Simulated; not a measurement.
Runs of the program on SnSb. Symmetry: Fm-3m, No. 225, cubic system. The conventional cell has a = 6.130 Å, b = 6.130 Å, c = 6.130 Å, α = 90.00°, β = 90.00°, γ = 90.00°. Sb (site symmetry m-3m) has 6 Sn at 3.06 Å as nearest neighbours. Around Sn (site symmetry m-3m) lie 6 Sb at 3.06 Å. Measurements of this composition are mostly on another form, of space group No. 166.

```csv
task,level,potentials or basis,spin,cell,k mesh,cutoff (eV),smearing,basis error allowed,gap on the mesh (eV),pressure (GPa)
single point,PBE,"all-electron LAPW, scalar-relativistic",off,as given,5 × 5 × 5,177,fermi-dirac 0.02 eV,0.003 eV/atom,none,1.4
single point,PBE,"all-electron LAPW, scalar-relativistic",off,as given,8 × 8 × 8,202,fermi-dirac 0.05 eV,0.001 eV/atom,none,1.6
relaxation of cell and atoms,PBEsol+D4,"all-electron LAPW, scalar-relativistic","collinear, ferromagnetic start",relaxed from: volume scaled by 0.88,8 × 8 × 8,-,gaussian 0.15 eV,0.001 eV/atom,-,0.0
single point,PBE,"all-electron LAPW, scalar-relativistic",off,"atoms moved at random, drawn with an rms of 0.05 Å",8 × 8 × 8,208,fermi-dirac 0.05 eV,0.001 eV/atom,none,1.6
density of states,PBE+D3(BJ)+ATM,"all-electron LAPW, point nuclei","SOC, no magnetisation",as given,6 × 6 × 6,202,fermi-dirac 0.01 eV,0.001 eV/atom,none,(a)
```

**Question.** Fill in the values left out.

**Answer.** (a) -0.6.

Caveats: the k mesh is thin for a metal, which can move the energy by tens of meV per atom (some runs); the starting moments weren't kept (some runs); pairwise dispersion overbinds metals, which lowers pressure and volume (some runs).

A k mesh can miss the band edges, and rows without SOC leave out spin-orbit coupling on Sb, Sn.

A gap of «none» marks a metal or a gap under the smearing width.

Cost: 5 timed runs behind this (inputs of 2 atoms) took 4.3 to 95 s of wall time each (median 36 s), on one thread of Arm Neoverse V2 or Intel Xeon Platinum 8488C (Sapphire Rapids). Among them: PBE single point (3 runs), 4.3 to 95 s each; PBEsol+D4 cell relaxation, 89 s. Launch command: `dft run input.yaml --threads 1 --pin off --max-ram 2560MiB --backend cpu --events-out ev --progress --plain --runs-dir out`. This isn't a like-for-like benchmark. The hosts were shared with other jobs. The program was a development build.
